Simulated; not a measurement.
TiH₈N₂F₆: do the settings matter for the field gradients?

This input was run with an electronic-structure code:

```yaml
crystal:
  lattice:
    - [4.9658253014, -2.8699339396, 0.0]
    - [4.9658253014, 2.8699339396, 0.0]
    - [-0.0364458181, 0.0, 4.7593856177]
  atoms:
    - { symbol: Ti, position: [0.0, 0.0, 0.0] }
    - { symbol: H, position: [0.66545965, 0.66545965, 0.02770772] }
    - { symbol: H, position: [0.33454035, 0.33454035, 0.97229228] }
    - { symbol: H, position: [0.42888027, 0.13705353, 0.6914098] }
    - { symbol: H, position: [0.13705353, 0.42888027, 0.6914098] }
    - { symbol: H, position: [0.42920525, 0.42920525, 0.68739723] }
    - { symbol: H, position: [0.57111973, 0.86294647, 0.3085902] }
    - { symbol: H, position: [0.86294647, 0.57111973, 0.3085902] }
    - { symbol: H, position: [0.57079475, 0.57079475, 0.31260277] }
    - { symbol: "N", position: [0.6675365, 0.6675365, 0.24299323] }
    - { symbol: "N", position: [0.3324635, 0.3324635, 0.75700677] }
    - { symbol: F, position: [0.3118433, 0.84330878, 0.77640006] }
    - { symbol: F, position: [0.84317817, 0.84317817, 0.77546774] }
    - { symbol: F, position: [0.84330878, 0.3118433, 0.77640006] }
    - { symbol: F, position: [0.6881567, 0.15669122, 0.22359994] }
    - { symbol: F, position: [0.15682183, 0.15682183, 0.22453226] }
    - { symbol: F, position: [0.15669122, 0.6881567, 0.22359994] }
kpoints:
  mp_grid: { grid: [8, 8, 8] }
scf:
  occupations: { method: fermi_dirac, width: 0.02 }
hamiltonian:
  xc: pbe
  pseudopotentials: { kind: paw }
  dispersion: d4
output:
  forces: true
  stress: true
  populations: true
  efg:
    quadrupole_moments_barn: { Ti: 0.247, H: 0.00285783, "N": 0.02044 }
    contact_densities: true
basis:
  ecutrho_ratio: 8
```

It converged. Of its output the block on the nuclei alone is shown, without the SCF iterations, energies, forces and stress (one atom of each set):

```
--- PAW observables at the nuclei: V_zz in 10²¹ V/m², potentials from the cell's mean, atoms counted from 1 ---
  atom   1  Ti V_zz =    +0.713838   η = 0.0924   by run symmetry: allowed   C_q = +4.2634 MHz
            electrostatic potential = -2519.849218 V   contact ρ = 56793.481742 e/Å³
  atom   2  H  V_zz =    +3.119913   η = 0.0018   by run symmetry: allowed   C_q = +0.2156 MHz
            electrostatic potential = -35.445087 V   contact ρ = 3.022471 e/Å³
  atom   4  H  V_zz =    +3.346873   η = 0.0189   by run symmetry: allowed   C_q = +0.2313 MHz
            electrostatic potential = -35.429950 V   contact ρ = 3.084042 e/Å³
  atom   6  H  V_zz =    +3.359585   η = 0.0168   by run symmetry: allowed   C_q = +0.2322 MHz
            electrostatic potential = -35.427756 V   contact ρ = 3.085299 e/Å³
  atom  10  N  V_zz =    -0.386772   η = 0.0488   by run symmetry: allowed   C_q = -0.1912 MHz
            electrostatic potential = -507.426977 V   contact ρ = 1410.838662 e/Å³
  atom  12  F  V_zz =    +4.561863   η = 0.2718   by run symmetry: allowed
            electrostatic potential = -734.523605 V   contact ρ = 3127.846542 e/Å³
  atom  13  F  V_zz =    +4.531575   η = 0.2765   by run symmetry: allowed
            electrostatic potential = -734.521658 V   contact ρ = 3127.844793 e/Å³
```

Q: Can these gradients be trusted, and how do they compare with a run on standard settings?

A: They agree with the standard run. Against the standard input the change is `basis.ecutrho_ratio`: not typed → 8; `hamiltonian.dispersion`: not typed → d4; `kpoints.mp_grid.grid`: [5, 5, 5] → [8, 8, 8]. A site carries the number of its first atom; V_zz in 10²¹ V/m².

| site | V_zz standard | η standard | V_zz here | η here |
| --- | --- | --- | --- | --- |
| Ti | 0.71 | 0.09 | 0.71 | 0.09 |
| H2 | 3.12 | 0.00 | 3.12 | 0.00 |
| H4 | 3.35 | 0.02 | 3.35 | 0.02 |
| H6 | 3.36 | 0.02 | 3.36 | 0.02 |
| N | -0.39 | 0.04 | -0.39 | 0.05 |
| F12 | 4.55 | 0.27 | 4.56 | 0.27 |
| F13 | 4.52 | 0.28 | 4.53 | 0.28 |

No V_zz moves by more than 0.01. The dispersion term itself leaves the density as it is. SCF iterations: 8 and 8.

On the reference run: At this cell the principal stresses reach 5 GPa in size with PBE, which can matter for small gradients. The largest force is 0.3 eV/Å, so the atoms aren't at the calculated equilibrium and relaxing them would move these values. The lattice is static: at room temperature ammonium may turn and average the couplings of its hydrogen.

Timing: of two timed runs behind this (inputs of 17 atoms), the shorter took 11 s of wall time and the longer 36 s, on one thread of Intel Xeon 6975P-C (Granite Rapids). Launch command: `dft run input.yaml --threads 1 --pin off --max-ram 2560MiB --backend cpu --events-out ev --progress --plain --runs-dir out`. The hosts were shared, so the times are rough. The program was a development build.
